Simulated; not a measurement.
Input and command of a calculation (plane waves; scalar-relativistic PAW potentials unless the input names others):

```yaml
crystal:
  lattice:
    - [-1.5764743774, -2.7305337185, 0.0]
    - [1.5764743774, -2.7305337185, 0.0]
    - [0.0, 0.0, 19.9896049492]
  atoms:
    - { symbol: Mo, position: [1.0, 1.0, 0.7499872073] }
    - { symbol: Mo, position: [0.3333333333, 0.3333333333, 0.1500218755] }
    - { symbol: Mo, position: [0.6666666667, 0.6666666667, 0.4500045414] }
    - { symbol: S, position: [1.0, 1.0, 0.5281876932] }
    - { symbol: S, position: [0.3333333333, 0.3333333333, 0.8281703591] }
    - { symbol: S, position: [0.6666666667, 0.6666666667, 0.2282050273] }
    - { symbol: S, position: [1.0, 1.0, 0.3717447611] }
    - { symbol: S, position: [0.3333333333, 0.3333333333, 0.671727427] }
    - { symbol: S, position: [0.6666666667, 0.6666666667, 0.0717620952] }
basis:
  ecutwfc: 420
kpoints:
  mp_grid: { grid: [10, 10, 2] }
hamiltonian:
  xc: pbe
  dispersion: d3bj
  pseudopotentials: { kind: nc }
scf:
  occupations: { method: gaussian, width: 0.05 }
  max_iter: 50
output:
  forces: true
  eigenvalues: true
  stress: true
magnetization:
  spin_polarized: true
  spin_orbit: true
```

```bash
dft run input.yaml --threads 2 --pin off --max-ram 5120MiB --backend cpu --events-out ev --progress --plain --runs-dir out
```

Question: Will this input run?

Answer: The program refuses it, because of spin-orbit coupling on scalar files and without noncollinear: true (magnetization: not typed → {"spin_polarized": true, "spin_orbit": true}; hamiltonian.pseudopotentials: not typed → {"kind": "nc"}). Without those keys it is accepted.

Abridged log:
```
Error: 2 input errors — fix all and re-run
  1. inconsistent input (magnetization.spin_orbit, magnetization.noncollinear): true requires noncollinear: true — spin–orbit coupling acts on 2-spinor wavefunctions; set both flags
  2. inconsistent input (magnetization.spin_orbit, hamiltonian.pseudopotentials.kind): true requires a fully-relativistic hamiltonian.pseudopotentials.kind (nc_fr or paw_fr), or kind: all_electron without datasets and paw, which then solves Dirac's equation on LAPW. paw_fr resolves this project's PAW files (source: dft) by j as it reads them
```